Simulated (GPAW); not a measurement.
Fitting the LDA energy curve of MnPt3

The structure is cubic, space group Pm-3m (No. 221). Conventional cell: a = 3.900 Å, b = 3.900 Å, c = 3.900 Å, α = 90.00°, β = 90.00°, γ = 90.00°. Pt (site symmetry 4/mmm) is surrounded by 8 Pt at 2.76 Å and 4 Mn at 2.76 Å. Mn (site symmetry m-3m) has 12 Pt at 2.76 Å as nearest neighbours.

The cell was scaled at fixed shape and fractions and run with GPAW, the program's PAW data sets (release 1.2.1) made for this functional, cutoff 600 eV; LDA, k mesh 6 × 6 × 6 on the cell of 4 atoms, fermi-dirac occupations of 0.05 eV, collinear spin, ferromagnetic start, no spin-orbit coupling. Energies are those that the program minimises, any entropy of the smearing included. For a metal such a mesh isn't converged to the digits shown. The magnetic state is the one that the start led to, which needn't be the lowest.

```tsv
V (Å³/atom)	energy over the lowest row (meV/atom)
13.9400	2.34
14.2366	0.00
14.5332	7.52
14.8298	23.72
15.1263	47.55
15.4229	?
15.7195	114.69
```

Task: Fit the third-order Birch-Murnaghan form, give V0, B0 and B′, and predict the energy left open.

Result: With y = (V0/V)^(2/3), E = E0 + (9 V0 B0/16) [(y - 1)³ B′ + (y - 1)² (6 - 4y)]. Least squares through the rows shown give V0 = 14.1537 Å³/atom, E0 = -0.39 meV, B0 = 262.5 GPa (1 eV/Å³ = 160.218 GPa) and B′ = 4.99, with a largest miss of 0.01 meV. At V = 15.4229 the form with these constants gives 78.16 meV; the run gave 78.15 meV an atom.

Time and hardware: the LDA equation of state behind this (4 atoms in its input) took 15 min of wall time on one thread of Arm Neoverse V1. The host was shared with other jobs.
